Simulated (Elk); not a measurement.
Files that Elk wrote for Ba, in atomic units. Level of theory: DFT, PBE, all-electron APW+lo, Dirac cores, scalar-relativistic bands in Elk 11.2.3 with local patches.

```xyz
2
Lattice="2.3131 -4.0112 0.0000 2.3131 4.0112 0.0000 0.0000 0.0000 7.2947" Properties=species:S:1:pos:R:3 pbc="T T T"
Ba    2.3131   -1.3405    1.8237
Ba    2.3131    1.3405    5.4710
```

Structure from Materials Project entry mp-56 (possibly hypothetical), not relaxed further.

Settings: a Γ-centred 7×7×4 k mesh, Fermi–Dirac smearing of 0.0544 eV, R·Kmax = 8 on the mean sphere radius, lmax = 10, no spin polarisation; Elk's stock basis has no local orbital for empty d or f shells, so empty levels can lie too high; no run of a second program bears this one out, and levels, gaps and moments can depend on Elk's basis and start.

EVALCORE.OUT

```
Species :    1 (Ba), atom :    1
 n =  1, l =  0, k =  1 :   -1367.876456    
 n =  2, l =  0, k =  1 :   -215.8616847    
 n =  2, l =  1, k =  1 :   -203.3092273    
 n =  2, l =  1, k =  2 :   -189.2798537    
 n =  3, l =  0, k =  1 :   -45.31649606    
 n =  3, l =  1, k =  1 :   -40.05040969    
 n =  3, l =  1, k =  2 :   -37.33838265    
 n =  3, l =  2, k =  2 :   -28.10441167    
 n =  3, l =  2, k =  3 :   -27.52629294    
 n =  4, l =  0, k =  1 :   -8.634017369    
 n =  4, l =  1, k =  1 :   -6.719880210    
 n =  4, l =  1, k =  2 :   -6.154637909    
Species :    1 (Ba), atom :    2
 n =  1, l =  0, k =  1 :   -1367.876456    
 n =  2, l =  0, k =  1 :   -215.8616847    
 n =  2, l =  1, k =  1 :   -203.3092273    
 n =  2, l =  1, k =  2 :   -189.2798537    
 n =  3, l =  0, k =  1 :   -45.31649606    
 n =  3, l =  1, k =  1 :   -40.05040969    
 n =  3, l =  1, k =  2 :   -37.33838265    
 n =  3, l =  2, k =  2 :   -28.10441167    
 n =  3, l =  2, k =  3 :   -27.52629294    
 n =  4, l =  0, k =  1 :   -8.634017369    
 n =  4, l =  1, k =  1 :   -6.719880210    
 n =  4, l =  1, k =  2 :   -6.154637909
```

LINENGY.OUT

```
Species : 1 (Ba), atom : 1
 APW functions :
  l = 0, energy derivative = 0 :   0.1500000000    
  l = 1, energy derivative = 0 :   0.1500000000    
  l = 2, energy derivative = 0 :   0.1500000000    
  l = 3, energy derivative = 0 :   0.1500000000    
  l = 4, energy derivative = 0 :   0.1500000000    
  l = 5, energy derivative = 0 :   0.1500000000    
  l = 6, energy derivative = 0 :   0.1500000000    
  l = 7, energy derivative = 0 :   0.1500000000    
  l = 8, energy derivative = 0 :   0.1500000000    
  l = 9, energy derivative = 0 :   0.1500000000    
  l = 10, energy derivative = 0 :   0.1500000000    
 local-orbital functions :
  l.o. = 1, l = 0, energy derivative = 0 :   0.1500000000    
  l.o. = 1, l = 0, energy derivative = 1 :   0.1500000000    
  l.o. = 2, l = 1, energy derivative = 0 :   0.1500000000    
  l.o. = 2, l = 1, energy derivative = 1 :   0.1500000000    
  l.o. = 3, l = 2, energy derivative = 0 :   0.1500000000    
  l.o. = 3, l = 2, energy derivative = 1 :   0.1500000000    
  l.o. = 4, l = 2, energy derivative = 0 :   0.1500000000    
  l.o. = 4, l = 2, energy derivative = 0 :   -2.971050573    
  l.o. = 5, l = 0, energy derivative = 0 :   0.1500000000    
  l.o. = 5, l = 0, energy derivative = 0 :  -0.9054355285    
  l.o. = 6, l = 1, energy derivative = 0 :   0.1500000000    
  l.o. = 6, l = 1, energy derivative = 0 :  -0.3154473217    
Species : 1 (Ba), atom : 2
 APW functions :
  l = 0, energy derivative = 0 :   0.1500000000    
  l = 1, energy derivative = 0 :   0.1500000000    
  l = 2, energy derivative = 0 :   0.1500000000    
  l = 3, energy derivative = 0 :   0.1500000000    
  l = 4, energy derivative = 0 :   0.1500000000    
  l = 5, energy derivative = 0 :   0.1500000000    
  l = 6, energy derivative = 0 :   0.1500000000    
  l = 7, energy derivative = 0 :   0.1500000000    
  l = 8, energy derivative = 0 :   0.1500000000    
  l = 9, energy derivative = 0 :   0.1500000000    
  l = 10, energy derivative = 0 :   0.1500000000    
 local-orbital functions :
  l.o. = 1, l = 0, energy derivative = 0 :   0.1500000000    
  l.o. = 1, l = 0, energy derivative = 1 :   0.1500000000    
  l.o. = 2, l = 1, energy derivative = 0 :   0.1500000000    
  l.o. = 2, l = 1, energy derivative = 1 :   0.1500000000    
  l.o. = 3, l = 2, energy derivative = 0 :   0.1500000000    
  l.o. = 3, l = 2, energy derivative = 1 :   0.1500000000    
  l.o. = 4, l = 2, energy derivative = 0 :   0.1500000000    
  l.o. = 4, l = 2, energy derivative = 0 :   -2.971050573    
  l.o. = 5, l = 0, energy derivative = 0 :   0.1500000000    
  l.o. = 5, l = 0, energy derivative = 0 :  -0.9054355285    
  l.o. = 6, l = 1, energy derivative = 0 :   0.1500000000    
  l.o. = 6, l = 1, energy derivative = 0 :  -0.3154473217
```

EFG.OUT

```
(electric field gradient tensor is in Cartesian coordinates)
Species :    1 (Ba), atom :    1
 EFG tensor :
 -0.3741292285E-02 -0.1377950357E-16 -0.7317943265E-17
 -0.1377950357E-16  0.2672159091E-02  0.2707466907E-16
 -0.7317943265E-17  0.2707466907E-16  0.1069133194E-02
 trace :  -0.8239936511E-16
 eigenvalues :
 -0.3741292285E-02  0.1069133194E-02  0.2672159091E-02
Species :    1 (Ba), atom :    2
 EFG tensor :
 -0.3741292285E-02  0.8419793352E-17 -0.1498668849E-16
  0.8419793352E-17  0.2672159091E-02  0.4826356517E-16
 -0.1498668849E-16  0.4826356517E-16  0.1069133194E-02
 trace :   0.2775557562E-16
 eigenvalues :
 -0.3741292285E-02  0.1069133194E-02  0.2672159091E-02
```

(1) Convert the first atom's largest eigenvalue in EFG.OUT to Vzz in SI units.

(2) The reference level, the Fermi level, lies at 0.14769 Ha. How far below it, in eV, is the 3d5/2 level of the first atom?

Answers

(1) Elk prints second derivatives of an electron's potential energy, so Vzz = −(-0.0037) × 9.7174×10²¹ V/m² = 0.04×10²¹ V/m².

(2) 753.05 eV.

Timing: the Elk run behind this (2 atoms in its input) took 50 s of wall time on one thread (processor not recorded).
